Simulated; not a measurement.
**InAs: the effect of functional**

The system is InAs.

```
In As
1.0
     0.00000    2.85799    2.85799
     2.85799    0.00000    2.85799
     2.85799    2.85799    0.00000
In As
1 1
Direct
  0.50000 0.50000 0.50000
  0.00000 0.00000 0.00000
```

Measurements of this composition are mostly on another form, of space group No. 216.

The cell isn't the ideal one: volume scaled by 0.98.

Alike in all runs:

```yaml
Program: an electronic-structure code
Task: single point
Potentials_or_basis: all-electron LAPW, scalar-relativistic
Basis_error_allowed: 0.001 eV/atom
k_mesh: 8 × 8 × 8
Occupations: fermi-dirac, width 0.05 eV
Spin: no spin polarisation
```

| functional | cutoff | pressure (GPa) |
| --- | --- | --- |
| LDA | 226 eV (chosen from the basis error) | -4.0 |
| PBEsol | 225 eV (chosen from the basis error) | -2.1 |
| r2SCAN | 225 eV (chosen from the basis error) | ? |

Task: What does the run with functional r2SCAN give?

Result: Pressure -1.1 GPa.

Wall-clock times with 2 atoms in the input: LDA single point, 12 s; PBEsol single point, 15 s; r2SCAN single point, 20 s. They ran on one thread of AMD EPYC 7R43 (Zen 3). Each time covers all that its run computed. The hosts were shared, and the program was a development build.
